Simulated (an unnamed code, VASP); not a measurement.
# H4CN2O: VASP beside the unnamed code

```xyz
16
Lattice="5.5780 0.0000 0.0000 0.0000 5.5780 0.0000 0.0000 0.0000 4.6860" Properties=species:S:1:pos:R:3 pbc="T T T"
H     1.4487    4.2377    1.3319
H     4.2377    4.1293    3.3541
H     4.1293    1.3403    1.3319
H     1.3403    1.4487    3.3541
H     0.8009    3.5899    4.5123
H     3.5899    4.7771    0.1737
H     4.7771    1.9881    4.5123
H     1.9881    0.8009    0.1737
C     0.0000    2.7890    1.5478
C     2.7890    0.0000    3.1382
N     0.8143    3.6033    0.8454
N     3.6033    4.7637    3.8406
N     4.7637    1.9747    0.8454
N     1.9747    0.8143    3.8406
O     0.0000    2.7890    2.8204
O     2.7890    0.0000    1.8656
```

Alike in both runs: functional PBE; k mesh 4 × 4 × 5; occupations fermi-dirac, width 0.02 eV; no spin polarisation.

The unnamed code relaxed the structure, and its values are those at the end. VASP's run is a single point on that final structure, the one shown.

```csv
,VASP,unnamed code
version,VASP 6.6.1,unnamed code
potentials or method,"VASP PAW PBE potentials, release 64 (H, C, N, O)","plane-wave PAW, scalar-relativistic"
plane-wave cutoff (eV),520,420
valence electrons in the cell,48,48
```

```csv
,VASP,unnamed code,unnamed code less VASP
gap on the k mesh at the Fermi level (eV),5.13,5.12,-0.008
pressure (GPa),1.0,1.0,-0.06
rms of the force components (eV/Å),0.084,0.003,-0.0816
```

The functional is the same, so the differences come from potentials, cutoffs and numerics. The unnamed code warned: «stress_scf_threshold_loose».

Caveats: an odd mesh through Γ misses points on the zone boundary, where band edges often lie.

Cost of the runs:

|  | VASP | unnamed code |
| --- | --- | --- |
| wall time | not given | 45 s |
| run on | 1 core | 1 thread |
| processor | Intel Xeon Platinum 8259CL (Skylake/Cascade Lake) | not recorded |
| launch command | `mpirun -np 1 vasp_std > vasp.out` | `dft run input.yaml --threads 1 --pin off --max-ram 2560MiB --backend cpu --events-out ev --progress --plain --runs-dir out` |

Each run was timed once on a shared host, so it is rough. The unnamed code's time covers its whole relaxation, of 7 steps. The unnamed code was a development build.
